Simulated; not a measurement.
## SrAg2Sn2: single point with RPBE

SrAg2Sn2:

```
Sn Ag Sr
1.0
    -2.33500    2.33500    5.86500
     2.33500   -2.33500    5.86500
     2.33500    2.33500   -5.86500
Sn Ag Sr
2 2 1
Direct
  0.61900 0.61900 0.00000
  0.38100 0.38100 0.00000
  0.25000 0.75000 0.50000
  0.75000 0.25000 0.50000
  0.00000 0.00000 0.00000
```

```json
{"Program": "unnamed code", "Task": "single point", "Functional": "RPBE", "Potentials or basis": "built-in PAW", "Cutoff": "420 eV", "Density cutoff": "1680 eV", "k mesh": "8 × 8 × 8", "Occupations": "fermi-dirac, width 0.1 eV", "Spin": "spin-orbit coupling, no magnetisation"}
```

```json
{
  "Pressure": "3.6 GPa",
  "Largest force": "0.127 eV/Å"
}
```

Forces on the atoms (eV/Å):
```
Sn   0.000  0.000  0.127
Sn   0.000  0.000 -0.127
Ag   0.000  0.000  0.000
Ag   0.000  0.000  0.000
Sr   0.000  0.000  0.000
```

It took 86 s on 2 threads of Arm Neoverse V1, on a shared host, peak memory 1.5 GiB.

Caveat: the potentials were made for another functional, which shifts forces and pressure.
